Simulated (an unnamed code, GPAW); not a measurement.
One calculation of YSb, 3 ways

```xyz
2
Lattice="0.0000 3.0950 3.0950 3.0950 0.0000 3.0950 3.0950 3.0950 0.0000" Properties=species:S:1:pos:R:3 pbc="T T T"
Sb    0.0000    0.0000    0.0000
Y     3.0950    3.0950    3.0950
```

Alike in all runs: task band structure; functional PBEsol; k mesh 8 × 8 × 8; occupations fermi-dirac, width 0.05 eV; no spin polarisation; no spin-orbit coupling. A missing gap at this level doesn't show that the real crystal is a metal. Pressure is positive in compression and, in plane waves, holds the error of the finite cutoff, which the unnamed code's Pulay term estimates and takes out.

| program and potentials | plane-wave cutoff (eV) | notes | band gap (eV) | pressure (GPa) |
| --- | --- | --- | --- | --- |
| GPAW, PAW data sets generated for this functional | 600 | - | no gap | -2.35 |
| unnamed code, PAW datasets made for the crystal | 240 | - | no gap | -2.14 |
| unnamed code, all-electron LAPW, scalar-relativistic | - | - | ? | ? |

Estimate from the other rows what the run with the unnamed code, all-electron LAPW, scalar-relativistic gave.

No band gap; pressure -2.13 GPa. The other rows, which needn't bracket it: pressure -2.35 to -2.14.

Wall times with 2 atoms in the input: PBEsol band structure in the unnamed code (2 runs), 12 to 19 s each. They ran on one thread of various Arm Neoverse processors. The times give a sense of scale. The hosts were shared, and the unnamed code was a development build.
